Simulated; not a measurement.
# CrCuSe2: the effect of functional

CrCuSe2:

```
Se Cu Cr
1.0
     1.83800    1.06117    6.45667
    -1.83800    1.06117    6.45667
     0.00000   -2.12234    6.45667
Se Cu Cr
2 1 1
Direct
  0.26100 0.26100 0.26100
  0.73900 0.73900 0.73900
  0.85600 0.85600 0.85600
  0.00000 0.00000 0.00000
```

Alike in all runs:

| Property | Result |
| --- | --- |
| Program | unnamed code |
| Task | band structure |
| Potentials or basis | all-electron LAPW, scalar-relativistic |
| Cutoff | 351 eV (chosen from the basis error) |
| Basis error allowed | 0.002 eV/atom |
| k mesh | 9 × 9 × 9 |
| Occupations | fermi-dirac, width 0.05 eV |
| Spin | collinear spin, ferromagnetic start |
| Starting moments | [0.0, 0.0, 0.6, 3.0] μB |

```tsv
functional	gap on the mesh (eV)	pressure (GPa)	moment (μB)	largest force (eV/Å)
PBEsol	?	?	?	?
LDA	0.06	-5.9	2.99	0.82
r2SCAN	0.29	0.9	3.00	0.94
```

Problem. What does the run with functional PBEsol give?

Solution. gap on the mesh 0.11 eV; pressure -2.7 GPa; moment 3.00 μB; largest force 0.81 eV/Å.

Caveats: only a ferromagnetic start was run, and an antiferromagnetic order may lie lower in energy.

A k mesh can miss the band edges.

Wall time of the runs with 4 atoms in the input: LDA band structure, 3.4 min; PBEsol band structure, 3.6 min; r2SCAN band structure, 4.3 min. They ran on 4 threads of Intel Xeon at 2.5 GHz (Skylake/Cascade Lake). The times give a sense of scale, and aren't a controlled comparison. The hosts were shared, so the times are rough. The program was a development build.
